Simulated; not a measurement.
# Te2W (P6_3/mmc): reference runs

How does Te2W come out in PBE? The cell is run as given and disturbed.

All numbers are computed with an electronic-structure code; they aren't measurements. Logs are shortened: lines on timing, memory, paths and dates and some standing lists are left out, and cuts for length are marked.

## (1) Starting point

The structure is hexagonal, space group P6_3/mmc (No. 194). The conventional cell has a = 3.562 Å, b = 3.562 Å, c = 14.847 Å, α = 90.00°, β = 90.00°, γ = 120.00°. Around W (site symmetry -6m2) lie 6 Te at 2.73 Å. Te (site symmetry 3m) is surrounded by 3 W at 2.73 Å.

Measurements of this composition are mostly on another form, of space group No. 31.

## (2) Single point, PBE

File input.yaml:

```yaml
crystal:
  lattice:
    - [3.5615466478, 0.0, 0.0]
    - [-1.7807733239, 3.0843898738, 0.0]
    - [0.0, 0.0, 14.8472257]
  atoms:
    - { symbol: W, position: [0.6666666667, 0.3333333333, 0.75] }
    - { symbol: W, position: [0.3333333333, 0.6666666667, 0.25] }
    - { symbol: Te, position: [0.3333333333, 0.6666666667, 0.6291849] }
    - { symbol: Te, position: [0.6666666667, 0.3333333333, 0.3708151] }
    - { symbol: Te, position: [0.6666666667, 0.3333333333, 0.1291849] }
    - { symbol: Te, position: [0.3333333333, 0.6666666667, 0.8708151] }
hamiltonian:
  xc: pbe
  pseudopotentials: { kind: paw }
kpoints:
  mp_grid: { grid: [9, 9, 2] }
scf:
  occupations: { method: fermi_dirac, width: 0.05 }
output:
  forces: true
  stress: true
  eigenvalues: true
```

Potentials or basis: built-in PAW.

Run with:

```
> dft run input.yaml --threads 2 --pin off --max-ram 5120MiB --backend cpu --events-out ev --progress --plain --runs-dir out
```

What it wrote:

```text
Warning: RAYON_NUM_THREADS=2 ignored (pool sized by the plan → 2); use --threads N
Engine: dft, aarch64-unknown-linux-gnu
Pseudopotentials: kind: paw
Pseudopotential: W, paw, valence charge 14, recommended cutoff 420 eV (normal), W.paw
Pseudopotential: Te, paw, valence charge 16, recommended cutoff 420 eV (normal), Te.paw
Functional definition: PBE
  parameter kappa = 0.804
  parameter beta = 0.06672455060314922
  exchange = pbe_x(kappa = kappa, mu = beta*pi^2/3)
  correlation = pbe_c(beta = beta)
Crystal: 6 atoms, lattice volume = 163.100 Å³
Basis set: ecut = 420 eV, 3163 PW (Γ), exchange–correlation on 48×48×200 points (8 copies of the dense FFT grid, shifted against one another)
Bands: 56, of which v1, the nominal top of the filled ones, is band 46 counted from 1 (45 counted from 0)
Symmetry: 24 space group operations
Space group: P63/mmc (ITA 194), of the structure as read, at distance tolerance 5.5e-5 Å
k-points: 24 of 162
Non-local potential: W, projectors of the file, l = 0: 3, l = 1: 2, l = 2: 2, l = 3: 1
Non-local potential: Te, projectors of the file, l = 0: 2, l = 1: 2, l = 2: 2, l = 3: 2
PAW form: soft (Blöchl's): semilocal exchange-correlation on the pseudo side does not see the compensation charge
PAW one-centre angular grid: W, 590 points (default); XC on 64 Gauss nodes
PAW one-centre angular grid: Te, 590 points (default); XC on 64 Gauss nodes
Initial density: superposition of atomic densities (neutral atoms: chi_scale 0, normalization atom), corrected by the library's trained network
Initial wavefunctions: pseudopotential atomic-orbital guess
Functional: x = pbe(κ = 0.804, μ = 0.2195149727645171), c = pbe(β = 0.06672455060314922)
SCF iter   1: F=—  HF=-48689.864648 eV  |F-HF|=—  |Δ(HF+E_count)|=         —  Δρ=3.99e-3  dr2=1.26e-2  ethr=1.77e-3  ⟨swp⟩=7.5  Hψ=5964  notcnv=0
preconditioner: auto → Resta (q_TF=auto, 2.480 Å⁻¹)  ε∞=6.2  [insulator: Δε(μ)=0.956 eV  Ē_g=7.619 eV  σ=0.050 eV  W_gap=1.00  n_scr=52 (ndim 8)  ℏωp=17.4 eV  f_vac=0.079  D(μ)=0.00/eV (n_scr^D=0)  ε∞_Penn≈6.2]
SCF iter   2: F=—  HF=-48689.871897 eV  |F-HF|=—  |Δ(HF+E_count)|=   7.25e-3  Δρ=2.29e-3  dr2=3.56e-3  ethr=1.37e-5  ⟨swp⟩=2.0  Hψ=1971  notcnv=0  defer=11
SCF iter   3: F=—  HF=-48689.875937 eV  |F-HF|=—  |Δ(HF+E_count)|=   4.04e-3  Δρ=6.85e-4  dr2=1.74e-3  ethr=3.87e-6  ⟨swp⟩=2.0  Hψ=1731  notcnv=0  defer=4
automatic band count: iteration 3 solves 55 bands in place of 56: the levels show a gap, and the empty bands left out lie too high to hold charge; the band table lists the bands solved (type scf.n_extra_bands for more)
SCF iter   4: F=—  HF=-48689.875935 eV  |F-HF|=—  |Δ(HF+E_count)|=   2.07e-6  Δρ=1.43e-4  dr2=5.30e-5  ethr=1.90e-6  ⟨swp⟩=2.0  Hψ=1596  notcnv=0  defer=4
SCF iter   5: F=—  HF=-48689.875911 eV  |F-HF|=—  |Δ(HF+E_count)|=   2.40e-5  Δρ=5.48e-5  dr2=8.32e-6  ethr=5.76e-8  ⟨swp⟩=2.0  Hψ=1650  notcnv=0  defer=4
SCF iter   6: F=—  HF=-48689.875921 eV  |F-HF|=—  |Δ(HF+E_count)|=   1.06e-5  Δρ=1.87e-5  dr2=1.28e-6  ethr=9.05e-9  ⟨swp⟩=2.0  Hψ=1714  notcnv=0  defer=4
SCF iter   7: F=—  HF=-48689.875922 eV  |F-HF|=—  |Δ(HF+E_count)|=   5.47e-7  Δρ=7.44e-6  dr2=2.40e-7  ethr=1.39e-9  ⟨swp⟩=2.0  Hψ=1637  notcnv=0  defer=4
SCF iter   8: F=-48689.875922 eV  HF=-48689.875922 eV  |F-HF|=3.78e-10  |Δ(HF+E_count)|=   1.71e-8  Δρ=1.50e-6  dr2=4.95e-9  ethr=1.09e-10  ⟨swp⟩=10.0  Hψ=5219  notcnv=0
SCF 1 converged in 8 iterations: F = -48689.875922 eV  dr2 = 4.95e-9
SCF converged after 8 iterations
Free energy (F): -48689.875922 eV
Harris-Foulkes:  -48689.875922 eV  (|F-HF|=3.78e-10)
Internal energy: -48689.875917 eV  (E = F + TS)
E sigma→0 (E₀):  -48689.875919 eV
Entropy (-TS):   -0.000005 eV (-0.001 meV/atom)
Fermi energy:    11.923049 eV
--- Per-component energies (eV) ---
  E_band       = -1331.227441
  E_kinetic    = 1625.124771
  E_local      = -8266.730072  (includes V_loc(G=0)·N_el)
  E_nonlocal   = -1236.526276
  E_hartree    = 4607.610090
  E_xc         = -1031.122181
  E_vxc        = -894.495233  (∫ρ·V_xc dr)
  E_paw        = -35776.973060  (= ΣΔE_a)
  E_vpaw       = -1773.819820  (= ΣTr[D̂ρ^β])
  E_aug_tail   = -0.000836  (compensation charges beyond the density's cutoff)
  E_ewald      = -8611.258353
  E_smearing   = -0.000005  (= −TS)
  E_closure    = -0.000000  (closes the sum)
  Σ components = -48689.875922   (vs F -48689.875922, Δ=0.00e0)
--- Forces (eV/Å), atoms counted from 1 ---
  atom   1  W     -0.00000000    -0.00000000     0.00000000
  atom   2  W     -0.00000000     0.00000000     0.00000000
  atom   3  Te    -0.00000000     0.00000000    -0.27239176
  atom   4  Te     0.00000000    -0.00000000     0.27239176
  atom   5  Te     0.00000000    -0.00000000    -0.27239176
  atom   6  Te     0.00000000     0.00000000     0.27239176
  max |Σ_I F_I| component: 2.20e-17 eV/Å
--- Stress (GPa, compression-positive) ---
        0.740617      -0.000000       0.000000
        0.000000       0.740617       0.000000
        0.000000       0.000000       2.191367
  P = ⅓ Tr σ = 1.2242 GPa (12.242 kbar)
--- Band table (eV; the first three rows and the last of 24) ---
  k-point 0: bands = ["-62.4533", "-62.4533", "-26.7027", "-26.7027", "-26.7010", "-26.7010", "-26.7010", "-26.7010", "-25.2026", "-25.2026", "-25.2026", "-25.2026", "-25.1908", "-25.1908", "-25.1908", "-25.1908", "-25.1428", "-25.1428", "-25.1425", "-25.1425", "-25.1327", "-25.1322", "-25.1300", "-25.1300", "-25.1297", "-25.1297", "-25.1226", "-25.1221", "-1.6724", "-1.5567", "-0.5102", "-0.2932", "5.4626", "6.1905", "8.6954", "9.5136", "9.5136", "9.5204", "9.5204", "10.4395", "10.4395", "10.4566", "10.4566", "10.5266", "10.6337", "11.3867", "14.4240", "14.4240", "14.4731", "14.4731", "14.6821", "14.6821", "14.7972", "14.7972", "16.0865"]
  k-point 1: bands = ["-62.4533", "-62.4533", "-26.7027", "-26.7027", "-26.7009", "-26.7009", "-26.7009", "-26.7009", "-25.2026", "-25.2026", "-25.2026", "-25.2026", "-25.1908", "-25.1908", "-25.1908", "-25.1908", "-25.1427", "-25.1427", "-25.1427", "-25.1427", "-25.1325", "-25.1325", "-25.1298", "-25.1298", "-25.1298", "-25.1298", "-25.1224", "-25.1224", "-1.6189", "-1.6189", "-0.3984", "-0.3984", "5.7792", "5.7792", "9.4298", "9.4298", "9.5170", "9.5170", "9.5170", "9.5170", "10.4481", "10.4481", "10.4481", "10.4481", "11.2278", "11.2278", "14.4432", "14.4432", "14.4432", "14.4432", "14.7448", "14.7448", "14.7448", "14.7448", "16.5817"]
  k-point 2: bands = ["-62.4529", "-62.4529", "-26.7104", "-26.7104", "-26.7050", "-26.7050", "-26.7040", "-26.7040", "-25.2005", "-25.2004", "-25.2003", "-25.2002", "-25.1921", "-25.1921", "-25.1896", "-25.1896", "-25.1430", "-25.1427", "-25.1408", "-25.1405", "-25.1341", "-25.1340", "-25.1288", "-25.1288", "-25.1286", "-25.1284", "-25.1215", "-25.1210", "-1.4964", "-1.3811", "-0.3944", "-0.1851", "5.6650", "6.3890", "8.5816", "9.0533", "9.0704", "9.6540", "9.6662", "9.6994", "10.1907", "10.2135", "10.3496", "10.6578", "10.9223", "11.2366", "13.8636", "13.9545", "13.9959", "14.0870", "14.3340", "14.4776", "14.6012", "14.7054", "16.7729"]
  k-point 23: bands = ["-62.4500", "-62.4500", "-26.7679", "-26.7679", "-26.7539", "-26.7539", "-26.7242", "-26.7242", "-25.1927", "-25.1927", "-25.1916", "-25.1916", "-25.1893", "-25.1893", "-25.1781", "-25.1781", "-25.1487", "-25.1487", "-25.1478", "-25.1478", "-25.1187", "-25.1187", "-25.1164", "-25.1164", "-25.1131", "-25.1131", "-25.1117", "-25.1117", "0.7896", "0.7896", "1.0706", "1.0706", "6.4090", "6.4090", "6.6732", "6.6732", "7.3445", "7.3445", "7.9853", "7.9853", "8.4294", "8.4294", "9.5247", "9.5247", "11.3886", "11.3886", "12.4240", "12.4240", "13.5060", "13.5060", "14.2150", "14.2150", "15.2949", "15.2949", "16.3503"]
```

It took 6.1 s on 2 threads of Arm Neoverse V1, shared host; peak memory 0.51 GiB.

What came out:

```yaml
Free_energy: -48689.8759 eV
Pressure: 1.2 GPa
Largest_force: 0.272 eV/Å
Band_gap_on_the_k_mesh: 0.95 eV, direct
```

Forces on the atoms (eV/Å):
```
W    0.000  0.000  0.000
W    0.000  0.000  0.000
Te   0.000  0.000 -0.272
Te   0.000  0.000  0.272
Te   0.000  0.000 -0.272
Te   0.000  0.000  0.272
```

Levels at points of the mesh, in eV from the valence-band top:
```tsv
k point	band 43	band 44	band 45	band 46	band 47	band 48	band 49	band 50
(0.00, 0.00, 0.00)	-1.02	-0.95	-0.84	-0.09	2.95	2.95	3.00	3.00
(0.00, 0.00, -0.50)	-1.02	-1.02	-0.24	-0.24	2.97	2.97	2.97	2.97
```

Caveat: odd divisions of the mesh miss points on the zone boundary, where band edges often lie, so the gap on the mesh can be too wide; spin-orbit coupling is left out, which moves the levels of the heavy elements; this functional lacks dispersion, which binds the layers, so the pressure and a relaxed spacing across them are unreliable. PBE gaps usually lie below the measured ones, often by a third to a half.

## (3) Single point, PBE (atoms moved at random, drawn with an rms of 0.05 Å)

File input.yaml:

```yaml
crystal:
  lattice:
    - [3.5615466478, 0.0, 0.0]
    - [-1.7807733239, 3.0843898738, 0.0]
    - [0.0, 0.0, 14.8472257]
  atoms:
    - { symbol: W, position: [0.666518, 0.338767, 0.750717] }
    - { symbol: W, position: [0.329071, 0.679744, 0.251312] }
    - { symbol: Te, position: [0.340233, 0.667037, 0.625152] }
    - { symbol: Te, position: [0.645005, 0.324894, 0.369752] }
    - { symbol: Te, position: [0.667217, 0.359594, 0.132589] }
    - { symbol: Te, position: [0.345145, 0.675051, 0.874383] }
hamiltonian:
  xc: pbe
  pseudopotentials: { kind: paw }
kpoints:
  mp_grid: { grid: [9, 9, 2] }
scf:
  occupations: { method: fermi_dirac, width: 0.05 }
output:
  forces: true
  stress: true
  eigenvalues: true
```

Potentials or basis: built-in PAW.

Run with:

```
> dft run input.yaml --threads 2 --pin off --max-ram 5120MiB --backend cpu --events-out ev --progress --plain --runs-dir out
```

Run time: 40 s. Hardware: 2 threads of Arm Neoverse V1, shared host; peak memory 0.75 GiB.

It converged, with:

```yaml
Free_energy: -48689.7895 eV
Pressure: 0.7 GPa
Largest_force: 1.024 eV/Å
Band_gap_on_the_k_mesh: 0.76 eV, direct
```

Forces on the atoms (eV/Å):
```
W    0.467 -0.041 -0.281
W   -0.227 -0.249 -0.083
Te  -0.225  0.092  0.635
Te   0.172  0.532  0.857
Te   0.064 -0.285 -0.778
Te  -0.250 -0.049 -0.351
```

Stress tensor (GPa, compression positive):
```
 0.33 -0.35  0.14
-0.35  0.54  1.13
 0.14  1.13  1.33
```

Levels at points of the mesh, in eV from the valence-band top:
```csv
k point,band 44,band 45,band 46,band 47,band 48,band 49
"(0.00, 0.00, 0.00)",-0.89,-0.76,-0.14,2.80,2.83,2.95
"(0.00, 0.00, -0.50)",-0.76,-0.33,-0.28,2.81,2.81,2.94
```

Caveat: odd divisions of the mesh miss points on the zone boundary, where band edges often lie, so the gap on the mesh can be too wide; spin-orbit coupling is left out, which moves the levels of the heavy elements. A k mesh can miss the band edges.
